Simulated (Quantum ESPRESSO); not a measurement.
LaC2, 3 atoms in the cell. The typed cell holds 3 atoms: a = 4.305 Å, b = 4.305 Å, c = 4.305 Å, α = 125.63°, β = 125.63°, γ = 80.50°.  The cell isn't the ideal one: atoms moved at random, drawn with an rms of 0.05 Å.

| Property | Result |
| --- | --- |
| Program | Quantum ESPRESSO 7.5 |
| Task | single point |
| Functional | PBE |
| Potentials or basis | SSSP 1.3 efficiency PBE |
| Cutoff | 748 eV |
| Density cutoff | 5987 eV |
| k mesh | 10 × 10 × 10 |
| Occupations | fermi-dirac, width 0.05 eV |
| Spin | no spin polarisation |
| Mixing beta | 0.5 |
| Most SCF iterations | 120 |
| SCF threshold | 6e-10 Ry |

Potentials or basis: SSSP 1.3 efficiency PBE.

Run with:

```sh
$ OMP_NUM_THREADS=1 pw.x -in pw.in > pw.out
```

Hardware: 1 thread of Arm Neoverse V2 (shared host).

Problem. How long does it take, and how much memory?

Solution. Run time: 10 min on 1 thread of Arm Neoverse V2 (shared host), peak memory 0.83 GiB. Counts: scf iterations 14, k pools 1, bands 16, k points 504, g dense 53629.
